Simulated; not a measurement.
GaN: Cd on a Ga site

Computed with a plane-wave PAW code (scalar-relativistic, PAW set soft_2): PBE, collinear spin where a state has unpaired electrons to hold, 420 eV cutoff, k-mesh 2×2×2 shifted by half a step.

The relaxed host crystal (Kohn–Sham gap 1.71 eV over the whole zone):

```
Ga N
1.0
     3.21836    0.00000    0.00000
    -1.60918    2.78718    0.00000
     0.00000    0.00000    5.24311
Ga N
2 2
Cartesian
  1.6092 0.9291 2.6170
  0.0000 1.8581 5.2386
  1.6092 0.9291 4.5923
  0.0000 1.8581 1.9707
```

Supercell of 36 atoms, rows of the matrix [[2,1,1],[-1,1,1],[-1,-2,1]] times the cell vectors; Cd on a Ga site at (0.667, 0.333, 0.499) in fractions of the cell above. Atoms are relaxed at the host's cell; charged cells sit in a uniform background.

The defect was relaxed in the charges 0, -1. Distances from the Cd atom (Å), by shell of the perfect crystal:

| shell | perfect crystal | state A | state B |
| --- | --- | --- | --- |
| 4 N | 1.97 | 2.18 | 2.18 (2.17 to 2.19) |
| 12 Ga | 3.22 | 3.23 (3.22 to 3.26) | 3.24 (3.22 to 3.28) |
| 1 N | 3.27 | 3.31 | 3.30 |

| state | moment of the cell (μB) | moment on Cd (μB) | gap of the cell on the mesh (eV) | carriers |
| --- | --- | --- | --- | --- |
| A | 0.00 | 0.00 | 2.74 | none in the bands |
| B | 1.00 | 0.04 | 0.00 | in a band of the host or near its edge |

On this mesh the host's own supercell has a gap of 3.09 eV.

Task: Which state has which charge?

Result: A has charge -1; B has charge 0.

At charge 0 a carrier lies in a band of the host or at its edge (levels aligned by the semicore states), so it isn't shown to be bound to the defect (semilocal functionals spread carriers too far and can miss a bound one), and no level is taken from that state.

No formation energy is given, since the neutral cell holds a carrier in a band.

Caveats: semilocal functionals make gaps too small, which shifts levels too; small supercell, so energies and levels can be off by tenths of an eV; the atoms kept the symmetry of the start, so a distorted state could lie lower.

Run times: 6 of the runs behind this needed 2.6 to 74 s of wall time each (median 14 s), on 8 threads of Arm Neoverse V1. Among them: PBE single point (36 atoms), 4.3 s; PBE cell relaxation (4 atoms), 7.1 s; PBE phonon run, 20 s; PBE relaxation (2 runs, 36 atoms), 21 to 74 s each. Launch command: `dft run input.yaml --threads 8 --pin off --max-ram 16384MiB --backend cpu --events-out ev --progress --plain --runs-dir out`. Each time covers all that its run computed. The machines were shared, and the program was a development build.
